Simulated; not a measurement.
# MnAu4 (I4/m): a single-point run

The task is a single-point run on MnAu4 (I4/m). The structure is shown as the input types it.

Method: DFT PBE, scalar-relativistic, plane waves, PAW.

### 1 The system as given

The structure is tetragonal, space group I4/m (No. 87). The conventional cell has a = 6.567 Å, b = 6.567 Å, c = 4.017 Å, α = 90.00°, β = 90.00°, γ = 90.00°. Around Au (site symmetry m) lie 9 Au at 2.86 to 3.01 Å and 3 Mn at 2.87 to 2.94 Å. Mn (site symmetry 4/m) is surrounded by 12 Au at 2.87 to 2.94 Å.

Coordinates:

```xyz
5
Lattice="-3.2833 3.2833 2.0083 3.2833 -3.2833 2.0083 3.2833 3.2833 -2.0083" Properties=species:S:1:pos:R:3 pbc="T T T"
Au    1.9356   -0.6662    2.0083
Au    2.6171    1.3477    0.0000
Au    0.6662    1.9356    2.0083
Au    1.3477    3.9495    0.0000
Mn    0.0000    0.0000    0.0000
```

### 2 The run

input.yaml reads:

```yaml
crystal:
  lattice:
    - [-3.2832883214, 3.2832883214, 2.0082827317]
    - [3.2832883214, -3.2832883214, 2.0082827317]
    - [3.2832883214, 3.2832883214, -2.0082827317]
  atoms:
    - { symbol: Au, position: [0.3985477206, 0.7947672137, 0.1933149343] }
    - { symbol: Au, position: [0.2052327863, 0.3985477206, 0.6037805069] }
    - { symbol: Au, position: [0.7947672137, 0.6014522794, 0.3962194931] }
    - { symbol: Au, position: [0.6014522794, 0.2052327863, 0.8066850657] }
    - { symbol: Mn, position: [0.0, 0.0, 0.0], spin: 3.5 }
basis:
  ecutwfc: 420
  ecutrho_ratio: 4
kpoints:
  mp_grid: { grid: [8, 8, 8] }
hamiltonian:
  xc: pbe
scf:
  occupations: { method: fermi_dirac, width: 1.0 }
  max_iter: 100
output:
  forces: true
  stress: true
magnetization:
  spin_polarized: true
```

Launch:

```bash
$ dft run input.yaml --threads 4 --pin off --max-ram 7168MiB --backend cpu --events-out ev --progress --plain --runs-dir out
```

**Question.** How will this run end, and is anything wrong with its input?

The program finished normally, with warnings (seeded moment not kept). Its log warns: «the starting moments were not kept: the SCF closed with an absolute magnetisation of 5.8e-6 μB, where they sum to 3.5 μB in size (1 site) ...»

The suspect setting: scf.occupations.method is fermi_dirac; scf.occupations.width is 1.0. A smearing this wide moves electrons out of filled levels into empty ones. A Fermi-Dirac width of 1 eV is an electron temperature of 11600 K.

The test: set scf.occupations.method to gaussian and scf.occupations.width to 0.05.

Of two timed runs behind this (inputs of 5 atoms), the shorter took 27 s of wall time and the longer 81 s, on 4 threads of Arm Neoverse V1. The hosts were shared with other jobs. The program was a development build.
